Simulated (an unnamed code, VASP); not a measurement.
# Si in VASP and in the unnamed code

Contents of INCAR:

```
ALGO = Normal
EDIFF = 1E-6
EDIFFG = -0.005
ENCUT = 600
GGA = RE
IBRION = 2
ISIF = 3
ISMEAR = -1
IVDW = 12
LASPH = True
LCHARG = False
LREAL = False
LWAVE = False
NELM = 80
NSW = 80
PREC = Accurate
SIGMA = 0.15
```

File KPOINTS:

```
k-points
0
Gamma
  17 17 17
```

Contents of POSCAR:

```
Si
1.0
    0.0000000000      1.6700000000      1.6700000000
    1.6700000000      0.0000000000      1.6700000000
    1.6700000000      1.6700000000      0.0000000000
Si
1
Direct
    0.0000000000      0.0000000000      0.0000000000
```

Input for the unnamed code:

```yaml
crystal:
  lattice:
    - [0.0, 1.67, 1.67]
    - [1.67, 0.0, 1.67]
    - [1.67, 1.67, 0.0]
  atoms:
    - { symbol: Si, position: [0.0, 0.0, 0.0] }
basis:
  ecutwfc: 450.0
kpoints:
  mp_grid:
    grid: [17, 17, 17]
hamiltonian:
  xc: revpbe
  dispersion: d3bj
scf:
  occupations:
    method: fermi_dirac
    width: 0.15
relax:
  f_tol: 0.005
  max_steps: 60
  cell: {}
```

This isn't the form of Si at room conditions, which is diamond.

Alike in both runs: task relaxation of cell and atoms; functional revPBE; dispersion D3(BJ); k mesh 17 × 17 × 17; occupations fermi-dirac, width 0.15 eV; no spin polarisation.

```csv
,VASP,unnamed code
version,VASP 6.6.1,unnamed code
potentials or method,"VASP PAW PBE potentials, release 64 (Si)","plane waves, PAW"
plane-wave cutoff (eV),600,450
valence electrons in the cell,4,4
```

```tsv
	VASP	unnamed code	unnamed code less VASP
relaxed volume (Å³/atom)	12.99	13.06	+0.071
relaxed cell length with the largest relative difference (Å)	2.638	2.643	+0.0048
energy change over the relaxation (meV/atom)	-614	-639	-24.8
```

Caveats: the volume moved by over 15 % (VASP); the PAW data sets were made with another functional, which shifts forces and pressure a little (VASP); the volume moved by +39 % from the deposited cell, more than functionals usually miss; pairwise dispersion overbinds metals, which lowers pressure and volume. Zero-point motion and thermal expansion aren't in these numbers.
